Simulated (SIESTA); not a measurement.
TiAs:

```
As Ti
1.0
     3.68019    0.00000    0.00000
    -1.84009    3.18714    0.00000
     0.00000    0.00000    6.02367
As Ti
2 2
Direct
  0.33333 0.66667 0.25000
  0.66667 0.33333 0.75000
  0.00000 0.00000 0.00000
  0.00000 0.00000 0.50000
```

The cell is a database's computed one.

Base run:

* Program: SIESTA 5.4.2
* Functional: LDA
* Potentials or basis: PseudoDojo 0.4 standard (LDA files)
* Basis: DZP (energy shift 0.003 Ry; two zetas on semicore shells)
* Grid cutoff: 800 Ry
* Energy shift: 0.003 Ry
* k mesh: 8 × 8 × 5
* Occupations: fermi-dirac, width 0.05 eV
* Spin: no spin polarisation

Its results: band gap on the k mesh none (metal or under the smearing width); pressure -5.1 GPa.

Problem. The run is repeated on the same cell with these changes: functional from LDA to PBEsol; potentials or basis from PseudoDojo 0.4 standard (LDA files) to PseudoDojo 0.4 standard (PBEsol files). What comes out?

Solution. Band gap on the k mesh none (metal or under the smearing width); pressure -1.8 GPa.

Caveats: the basis of atomic orbitals isn't converged, which shifts pressures, moduli and gaps.

Not every run made on this cell is shown here.

Wall times with 4 atoms in the input: PBEsol band structure, 2.1 min on one thread of Arm Neoverse V2; LDA band structure, 5.3 min on one thread of Intel Xeon at 2.5 GHz (Skylake/Cascade Lake). Launch command: `siesta TiAs.fdf > TiAs.out 2>&1`. Each time covers all that its run computed. The hosts were shared with other jobs.
